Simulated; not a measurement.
# Ta2Se (P4/nmm): reference runs

Reference runs on Ta2Se: the cell as given and a disturbed copy.

Program: an electronic-structure code. These are calculated values, not measurements. Logs are shortened: lines on timing, memory, paths and dates and some standing lists are left out, and cuts for length are marked.

**1. Starting point**

It takes space group P4/nmm (No. 129, tetragonal). The conventional cell has a = 3.375 Å, b = 3.375 Å, c = 9.832 Å, α = 90.00°, β = 90.00°, γ = 90.00°. Around Ta (site symmetry 4mm) lie 9 Ta at 2.83 to 3.17 Å and 1 Se at 2.84 Å. Ta (site symmetry 4mm) has 4 Se at 2.67 Å and 4 Ta at 2.90 Å as nearest neighbours. Se (site symmetry 4mm) has 5 Ta at 2.67 to 2.84 Å as nearest neighbours.

**2. Single point, PBE**

The input, input.yaml:

```yaml
crystal:
  lattice:
    - [3.375, 0.0, 0.0]
    - [0.0, 3.375, 0.0]
    - [0.0, 0.0, 9.832]
  atoms:
    - { symbol: Ta, position: [0.0, 0.5, 0.9224] }
    - { symbol: Ta, position: [0.5, 0.0, 0.0776] }
    - { symbol: Ta, position: [0.0, 0.5, 0.2447] }
    - { symbol: Ta, position: [0.5, 0.0, 0.7553] }
    - { symbol: Se, position: [0.0, 0.5, 0.6335] }
    - { symbol: Se, position: [0.5, 0.0, 0.3665] }
hamiltonian:
  xc: pbe
  pseudopotentials: { kind: paw }
kpoints:
  mp_grid: { grid: [8, 8, 3] }
scf:
  occupations: { method: fermi_dirac, width: 0.05 }
output:
  forces: true
  stress: true
  eigenvalues: true
```

Potentials or basis: built-in PAW.

Launch:

```console
dft run input.yaml --threads 2 --pin off --max-ram 5120MiB --backend cpu --events-out ev --progress --plain --runs-dir out
```

Output:

```text
Warning: RAYON_NUM_THREADS=2 ignored (pool sized by the plan → 2); use --threads N
Engine: dft, x86_64-unknown-linux-gnu
Pseudopotentials: kind: paw
Pseudopotential: Ta, paw, valence charge 13, recommended cutoff 420 eV (normal), Ta.paw
Pseudopotential: Se, paw, valence charge 16, recommended cutoff 420 eV (normal), Se.paw
Functional definition: PBE
  parameter kappa = 0.804
  parameter beta = 0.06672455060314922
  exchange = pbe_x(kappa = kappa, mu = beta*pi^2/3)
  correlation = pbe_c(beta = beta)
Crystal: 6 atoms, lattice volume = 111.993 Å³
Basis set: ecut = 420 eV, 2201 PW (Γ), exchange–correlation on 48×48×144 points (8 copies of the dense FFT grid, shifted against one another)
Bands: 51, of which v1, the nominal top of the filled ones, is band 42 counted from 1 (41 counted from 0)
Symmetry: 16 space group operations
Space group: P4/nmm (ITA 129), of the structure as read, at distance tolerance 4.8e-5 Å
k-points: 30 of 192
Non-local potential: Ta, projectors of the file, l = 0: 3, l = 1: 2, l = 2: 2, l = 3: 1
Non-local potential: Se, projectors of the file, l = 0: 2, l = 1: 2, l = 2: 3, l = 3: 1
PAW form: soft (Blöchl's): semilocal exchange-correlation on the pseudo side does not see the compensation charge
PAW one-centre angular grid: Ta, 590 points (default); XC on 64 Gauss nodes
PAW one-centre angular grid: Se, 590 points (default); XC on 64 Gauss nodes
Initial density: superposition of atomic densities (neutral atoms: chi_scale 0, normalization atom), corrected by the library's trained network
Initial wavefunctions: pseudopotential atomic-orbital guess
Functional: x = pbe(κ = 0.804, μ = 0.2195149727645171), c = pbe(β = 0.06672455060314922)
SCF iter   1: F=—  HF=-50669.820880 eV  |F-HF|=—  |Δ(HF+E_count)|=         —  Δρ=5.28e-3  dr2=3.23e-2  ethr=1.77e-3  ⟨swp⟩=6.1  Hψ=5696  notcnv=0  defer=7
preconditioner: auto → Kerker (q_TF=auto, 2.601 Å⁻¹)  [metal: Δε(μ)=0.049 eV  Ē_g=6.838 eV  σ=0.050 eV  W_gap=0.24  n_scr=28 (ndim 8)  ℏωp=19.8 eV  f_vac=0.000  D(μ)=3.22/eV (n_scr^D=26)]
SCF iter   2: F=—  HF=-50669.818527 eV  |F-HF|=—  |Δ(HF+E_count)|=   2.35e-3  Δρ=3.11e-3  dr2=1.45e-2  ethr=3.84e-5  ⟨swp⟩=1.1  Hψ=1774  notcnv=0  defer=14
SCF iter   3: F=—  HF=-50669.817228 eV  |F-HF|=—  |Δ(HF+E_count)|=   1.30e-3  Δρ=3.90e-4  dr2=1.02e-3  ethr=1.72e-5  ⟨swp⟩=2.0  Hψ=1899  notcnv=0  defer=15
SCF iter   4: F=—  HF=-50669.817137 eV  |F-HF|=—  |Δ(HF+E_count)|=   9.08e-5  Δρ=1.26e-4  dr2=8.84e-5  ethr=1.21e-6  ⟨swp⟩=2.0  Hψ=1750  notcnv=0  defer=15
SCF iter   5: F=—  HF=-50669.817157 eV  |F-HF|=—  |Δ(HF+E_count)|=   2.05e-5  Δρ=5.38e-5  dr2=1.18e-5  ethr=1.05e-7  ⟨swp⟩=2.0  Hψ=2568  notcnv=0  defer=15
SCF iter   6: F=—  HF=-50669.817153 eV  |F-HF|=—  |Δ(HF+E_count)|=   4.35e-6  Δρ=2.92e-5  dr2=4.66e-6  ethr=1.40e-8  ⟨swp⟩=2.0  Hψ=2517  notcnv=0  defer=15
SCF iter   7: F=—  HF=-50669.817152 eV  |F-HF|=—  |Δ(HF+E_count)|=   7.46e-7  Δρ=9.68e-6  dr2=1.76e-7  ethr=5.55e-9  ⟨swp⟩=2.0  Hψ=2545  notcnv=0  defer=15
SCF iter   8: F=-50669.817152 eV  HF=-50669.817152 eV  |F-HF|=2.68e-9  |Δ(HF+E_count)|=   3.31e-8  Δρ=3.00e-6  dr2=1.61e-8  ethr=1.19e-10  ⟨swp⟩=9.6  Hψ=5624  notcnv=0
SCF 1 converged in 8 iterations: F = -50669.817152 eV  dr2 = 1.61e-8
SCF converged after 8 iterations
Free energy (F): -50669.817152 eV
Harris-Foulkes:  -50669.817152 eV  (|F-HF|=2.68e-9)
Internal energy: -50669.790558 eV  (E = F + TS)
E sigma→0 (E₀):  -50669.803855 eV
Entropy (-TS):   -0.026595 eV (-4.432 meV/atom)
Fermi energy:    16.983903 eV
--- Per-component energies (eV) ---
  E_band       = -1079.550264
  E_kinetic    = 1706.128468
  E_local      = -6676.668844  (includes V_loc(G=0)·N_el)
  E_nonlocal   = -1131.726670
  E_hartree    = 3027.468909
  E_xc         = -1085.143173
  E_vxc        = -1016.549479  (∫ρ·V_xc dr)
  E_paw        = -37410.097757  (= ΣΔE_a)
  E_vpaw       = -15.666585  (= ΣTr[D̂ρ^β])
  E_aug_tail   = -0.000669  (compensation charges beyond the density's cutoff)
  E_ewald      = -9099.750821
  E_smearing   = -0.026595  (= −TS)
  E_closure    = 0.000000  (closes the sum)
  Σ components = -50669.817152   (vs F -50669.817152, Δ=0.00e0)
--- Forces (eV/Å), atoms counted from 1 ---
  atom   1  Ta    -0.00000000     0.00000000     0.11513383
  atom   2  Ta    -0.00000000     0.00000000    -0.11513383
  atom   3  Ta     0.00000000     0.00000000    -0.11826106
  atom   4  Ta     0.00000000     0.00000000     0.11826106
  atom   5  Se     0.00000000     0.00000000    -0.11400300
  atom   6  Se     0.00000000     0.00000000     0.11400300
  max |Σ_I F_I| component: 2.78e-17 eV/Å
--- Stress (GPa, compression-positive) ---
        3.066149       0.000000       0.000000
        0.000000       3.066149       0.000000
        0.000000       0.000000       3.201186
  P = ⅓ Tr σ = 3.1112 GPa (31.112 kbar)
--- Band table (eV; the first three rows and the last of 30) ---
  k-point 0: bands = ["-51.4106", "-51.4098", "-50.5469", "-50.4352", "-31.9709", "-31.9707", "-31.9645", "-31.9645", "-31.9636", "-31.9636", "-31.9496", "-31.9493", "-31.9449", "-31.9447", "-17.9825", "-17.9825", "-17.9640", "-17.9640", "-17.9136", "-17.8683", "-17.3109", "-17.1334", "-17.1334", "-16.9074", "-16.6708", "-16.6708", "1.2401", "1.8849", "9.0702", "11.2437", "11.4743", "12.7982", "12.9732", "13.7390", "13.7977", "13.7977", "14.3479", "14.3479", "15.7395", "16.8394", "17.1386", "17.1386", "17.3519", "17.3519", "17.6500", "18.2204", "18.6158", "19.0560", "19.3871", "19.4334", "19.4334"]
  k-point 1: bands = ["-51.4106", "-51.4098", "-50.5469", "-50.4352", "-31.9709", "-31.9707", "-31.9645", "-31.9645", "-31.9636", "-31.9636", "-31.9496", "-31.9493", "-31.9449", "-31.9447", "-17.9825", "-17.9825", "-17.9640", "-17.9640", "-17.9141", "-17.8678", "-17.3109", "-17.1334", "-17.1334", "-16.9074", "-16.6708", "-16.6708", "1.2568", "1.8627", "9.3743", "10.2086", "12.4013", "12.8051", "12.9606", "13.7193", "13.8059", "13.8059", "14.3367", "14.3367", "15.7730", "16.8408", "17.1374", "17.1374", "17.3405", "17.3405", "17.6463", "17.9561", "18.0696", "18.9969", "19.3916", "19.5129", "19.5129"]
  k-point 2: bands = ["-51.4094", "-51.4087", "-50.5422", "-50.4389", "-31.9708", "-31.9706", "-31.9645", "-31.9644", "-31.9637", "-31.9636", "-31.9497", "-31.9494", "-31.9446", "-31.9443", "-18.0098", "-18.0072", "-17.9733", "-17.9577", "-17.9241", "-17.8673", "-17.3004", "-17.1730", "-17.1203", "-16.8700", "-16.6912", "-16.6901", "1.3827", "2.0049", "9.3113", "11.3280", "11.3744", "12.6261", "13.0203", "13.0555", "13.6993", "13.8478", "14.1760", "14.5554", "15.9461", "16.5822", "16.6236", "16.9355", "17.1261", "17.2906", "17.6178", "18.6077", "18.6111", "18.6409", "19.3837", "19.5441", "19.7247"]
  k-point 29: bands = ["-51.3966", "-51.3966", "-50.4819", "-50.4819", "-31.9690", "-31.9690", "-31.9655", "-31.9655", "-31.9643", "-31.9643", "-31.9510", "-31.9510", "-31.9400", "-31.9400", "-18.1849", "-18.1849", "-18.1421", "-18.1421", "-17.8207", "-17.8207", "-17.3302", "-17.3302", "-17.1123", "-17.1123", "-16.7016", "-16.7016", "2.9753", "2.9753", "10.5164", "10.5164", "11.2827", "11.2827", "11.7654", "11.7654", "13.7474", "13.7474", "14.9382", "14.9382", "15.0590", "15.0590", "16.5790", "16.5790", "17.8679", "17.8679", "19.7936", "19.7936", "20.2212", "20.2212", "20.2928", "20.2928", "20.8533"]
```

Run time: 6.2 s. Hardware: 2 threads of Intel Xeon at 2.70GHz, shared host; peak memory 0.49 GiB.

What came out:

* Free energy: -50669.8172 eV
* Pressure: 3.1 GPa
* Largest force: 0.118 eV/Å
* Band gap on the k mesh: none (metal or under the smearing width)

Forces on the atoms (eV/Å):
```
Ta   0.000  0.000  0.115
Ta   0.000  0.000 -0.115
Ta   0.000  0.000 -0.118
Ta   0.000  0.000  0.118
Se   0.000  0.000 -0.114
Se   0.000  0.000  0.114
```

Levels at points of the mesh, in eV from the Fermi level:
```
             k point  band 38  band 39  band 40  band 41  band 42  band 43  band 44  band 45  band 46  band 47
  (0.00, 0.00, 0.00)    -2.64    -1.24    -0.14     0.15     0.15     0.37     0.37     0.67     1.24     1.63
 (0.00, -0.50, 0.00)    -1.49    -1.40    -1.40    -1.23    -1.23     0.55     0.55     1.23     1.23     2.51
(-0.50, -0.50, 0.00)    -2.05    -1.93    -1.93    -0.43    -0.43     1.30     1.30     2.75     2.75     3.24
```

**3. Single point, PBE (atoms moved at random, drawn with an rms of 0.05 Å)**

The input, input.yaml:

```yaml
crystal:
  lattice:
    - [3.375, 0.0, 0.0]
    - [0.0, 3.375, 0.0]
    - [0.0, 0.0, 9.832]
  atoms:
    - { symbol: Ta, position: [0.011305, 0.504958, 0.921407] }
    - { symbol: Ta, position: [0.504217, 0.000303, 0.077297] }
    - { symbol: Ta, position: [-0.009895, 0.501141, 0.243108] }
    - { symbol: Ta, position: [0.492634, 0.008203, 0.758703] }
    - { symbol: Se, position: [0.007892, 0.483066, 0.636349] }
    - { symbol: Se, position: [0.494403, -0.010286, 0.370744] }
hamiltonian:
  xc: pbe
  pseudopotentials: { kind: paw }
kpoints:
  mp_grid: { grid: [8, 8, 3] }
scf:
  occupations: { method: fermi_dirac, width: 0.05 }
output:
  forces: true
  stress: true
  eigenvalues: true
```

Potentials or basis: built-in PAW.

Launch:

```console
dft run input.yaml --threads 2 --pin off --max-ram 5120MiB --backend cpu --events-out ev --progress --plain --runs-dir out
```

Output:

```text
Warning: RAYON_NUM_THREADS=2 ignored (pool sized by the plan → 2); use --threads N
[... 71 lines left out ...]
  k-point 1: bands = ["-51.4275", "-51.3801", "-50.5464", "-50.4291", "-31.9663", "-31.9592", "-31.9558", "-31.9403", "-31.9388", "-31.9350", "-31.9310", "-31.9306", "-31.9108", "-31.9071", "-17.9870", "-17.9861", "-17.9584", "-17.9571", "-17.9213", "-17.8613", "-17.3139", "-17.1291", "-17.1264", "-16.9007", "-16.6722", "-16.6705", "1.2938", "1.9267", "9.3598", "10.2006", "12.4081", "12.7315", "12.9329", "13.5724", "13.8300", "13.9747", "14.3728", "14.4212", "15.8458", "16.7649", "17.0934", "17.1619", "17.3227", "17.3562", "17.6842", "17.8137", "18.0215", "19.0290", "19.4578", "19.4761", "19.5150"]
  k-point 2: bands = ["-51.4264", "-51.3789", "-50.5421", "-50.4325", "-31.9663", "-31.9592", "-31.9558", "-31.9405", "-31.9387", "-31.9347", "-31.9310", "-31.9306", "-31.9110", "-31.9067", "-18.0173", "-17.9982", "-17.9777", "-17.9511", "-17.9301", "-17.8627", "-17.3006", "-17.1681", "-17.1137", "-16.8643", "-16.6967", "-16.6860", "1.4179", "2.0665", "9.2959", "11.3255", "11.3819", "12.5973", "12.9745", "13.0853", "13.7328", "13.8592", "14.2286", "14.5742", "15.9765", "16.5478", "16.6358", "16.9070", "17.1481", "17.2857", "17.5394", "18.4452", "18.5809", "18.6711", "19.4217", "19.5663", "19.7869"]
  k-point 97: bands = ["-51.4139", "-51.3658", "-50.4990", "-50.4589", "-31.9654", "-31.9597", "-31.9558", "-31.9418", "-31.9372", "-31.9319", "-31.9312", "-31.9307", "-31.9124", "-31.9024", "-18.1915", "-18.1902", "-18.1418", "-18.1412", "-17.8387", "-17.8060", "-17.3217", "-17.3166", "-17.1241", "-17.0949", "-16.7013", "-16.6992", "2.9630", "3.1086", "10.5466", "10.5486", "11.3181", "11.3238", "11.7549", "11.7769", "13.7092", "13.7409", "14.9536", "14.9550", "15.0746", "15.0759", "16.5464", "16.5494", "17.8218", "17.8547", "19.6972", "19.7868", "20.1486", "20.2116", "20.2359", "20.2410", "20.6954"]
```

Run time: 26 s. Hardware: 2 threads of Intel Xeon at 2.70GHz, shared host; peak memory 0.67 GiB.

Results:

```
Free energy            : -50669.7601 eV
Pressure               : 3.6 GPa
Largest force          : 0.657 eV/Å
Band gap on the k mesh : none (metal or under the smearing width)
```

Forces in eV/Å, atoms in the order of the input:
```
Ta  -0.307 -0.160  0.538
Ta   0.027  0.052  0.043
Ta   0.117 -0.136  0.200
Ta   0.424 -0.461 -0.197
Se  -0.265  0.531 -0.270
Se   0.004  0.175 -0.314
```

Spin-orbit coupling is left out, which matters for the levels of Ta.
